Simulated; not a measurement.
**ZnS (F-43m): a single-point run**

Wanted: a converged single-point run for ZnS (F-43m), and a check of what comes out. The structure is shown as the input types it.

Computed with an electronic-structure code (Kohn-Sham DFT, with the functional, basis and potentials that each input names (as first typed), unless a step's input says otherwise).

## Step 1: The system as given

The structure is cubic, space group F-43m (No. 216). Conventional cell: a = 5.409 Å, b = 5.409 Å, c = 5.409 Å, α = 90.00°, β = 90.00°, γ = 90.00°. Around Zn (site symmetry -43m) lie 4 S at 2.34 Å. S (site symmetry -43m) has 4 Zn at 2.34 Å in its first shell of neighbours.

Structure file:

```
Zn S
1.0
     0.00000    2.70465    2.70465
     2.70465    0.00000    2.70465
     2.70465    2.70465    0.00000
Zn S
1 1
Cartesian
  0.0000 0.0000 0.0000
  4.0570 4.0570 4.0570
```

## Step 2: The run

Contents of input.yaml:

```yaml
crystal:
  lattice:
    - [0.0, 2.7046490548, 2.7046490548]
    - [2.7046490548, 0.0, 2.7046490548]
    - [2.7046490548, 2.7046490548, 0.0]
  atoms:
    - { symbol: Zn, position: [0.0, 0.0, 0.0] }
    - { symbol: S, position: [0.75, 0.75, 0.75] }
basis:
  ecutwfc: 420
  ecutrho_ratio: 4
kpoints:
  mp_grid: { grid: [8, 8, 8] }
hamiltonian:
  xc: pbe
  hubbard: { sites: [{ species: S, l: p, u_eff: 40.0 }] }
scf:
  occupations: { method: gaussian, width: 0.05 }
  max_iter: 80
output:
  forces: true
  stress: true
```

Started as:

```sh
dft run input.yaml --threads 4 --pin off --max-ram 8192MiB --backend cpu --events-out ev --progress --plain --runs-dir out
```

What happens when this is run?

The program finished normally. Convergence says nothing about whether the input makes sense.

In the input, hamiltonian.hubbard.sites is [{species: S, l: p, u_eff: 40.0}]. A U of this value distorts the shell's occupations and the levels near the Fermi energy.

The test: delete hamiltonian.hubbard.sites.

Run times: of two timed runs behind this (inputs of 2 atoms), the shorter took 0.47 s of wall time and the longer 0.68 s, on 4 threads of Arm Neoverse V2. Of these: PBE single point, 0.47 s. The hosts were shared, and the program was a development build.
